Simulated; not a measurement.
BiBrO: relaxation of cell and atoms with PBEsol

The system is BiBrO.

```
CELL_PARAMETERS angstrom
3.91600 0.00000 0.00000
0.00000 3.91600 0.00000
0.00000 0.00000 8.07700
ATOMIC_POSITIONS crystal
Bi 0.50000 0.00000 0.84600
Bi 0.00000 0.50000 0.15400
Br 0.50000 0.00000 0.34700
Br 0.00000 0.50000 0.65300
O 0.50000 0.50000 0.00000
O 0.00000 0.00000 0.00000
```

```yaml
Program: an electronic-structure code
Task: relaxation of cell and atoms
Functional: PBEsol
Potentials_or_basis: built-in PAW
Cutoff: "420 eV (not typed: the program's choice for these potentials)"
k_mesh: 7 × 7 × 4
Occupations: fermi-dirac, width 0.05 eV
Spin: no spin polarisation
Target_pressure_GPa: 0
```

```yaml
Relaxed_volume: 21.06 Å³/atom
Relaxed_cell: a = 3.906 Å, b = 3.906 Å, c = 8.284 Å, α = 90.00°, β = 90.00°, γ = 90.00°
Space_group_after_relaxing_to_0.05_Å: P4/nmm (No. 129)
Energy_gained_by_relaxing: 1.5 meV/atom
Ionic_steps: 8
Pressure_after_relaxing: 0.0 GPa
Band_gap_on_the_k_mesh: 2.13 eV, indirect (least direct gap 2.35 eV)
```

The path:
| step | energy change (eV) | largest force (eV/Å) | volume (Å³) |
| --- | --- | --- | --- |
| 1 | 0.0000 | 0.1581 | 123.86 |
| 2 | -0.0023 | 0.2190 | 123.63 |
| 3 | -0.0053 | 0.0052 | 124.63 |
| 4 | -0.0056 | 0.0114 | 125.06 |
| 5 | -0.0050 | 0.0080 | 125.86 |
| 6 | -0.0087 | 0.0071 | 125.86 |
| 7 | -0.0082 | 0.0014 | 126.35 |
| 8 | -0.0089 | 0.0012 | 126.35 |

Final structure:
```
Bi Br O
1.0
     3.90551    0.00000    0.00000
     0.00000    3.90551    0.00000
     0.00000    0.00000    8.28387
Bi Br O
2 2 2
Cartesian
  1.9528 0.0000 7.0301
  0.0000 1.9528 1.2537
  1.9528 0.0000 2.7981
  0.0000 1.9528 5.4858
  1.9528 1.9528 0.0000
  0.0000 0.0000 0.0000
```

Levels at points of the mesh, in eV from the valence-band top:
| k point | band 24 | band 25 | band 26 | band 27 | band 28 | band 29 | band 30 | band 31 | band 32 | band 33 |
| --- | --- | --- | --- | --- | --- | --- | --- | --- | --- | --- |
| (0.00, 0.00, 0.00) | -0.98 | -0.98 | -0.87 | -0.87 | -0.71 | 2.31 | 3.15 | 4.95 | 4.95 | 6.63 |
| (0.00, 0.00, -0.50) | -1.19 | -0.96 | -0.57 | -0.57 | -0.22 | 2.13 | 2.51 | 4.79 | 4.79 | 6.72 |

It took 35 s on 2 threads of AMD EPYC 7R43 64-Core Processor (Zen 3) (shared host), peak memory 0.52 GiB.

Caveat: odd divisions of the mesh miss points on the zone boundary, where band edges often lie, so the gap on the mesh can be too wide; the plane-wave basis is chosen anew once the cell has moved, so the energies of steps on either side of that aren't comparable; spin-orbit coupling is left out, which as a rule narrows the gap of such compounds by several tenths of an eV; the PAW data sets come from PBE, with cores solved anew for the run's functional, which leaves a small shift of forces and pressure. A k mesh can miss the band edges.
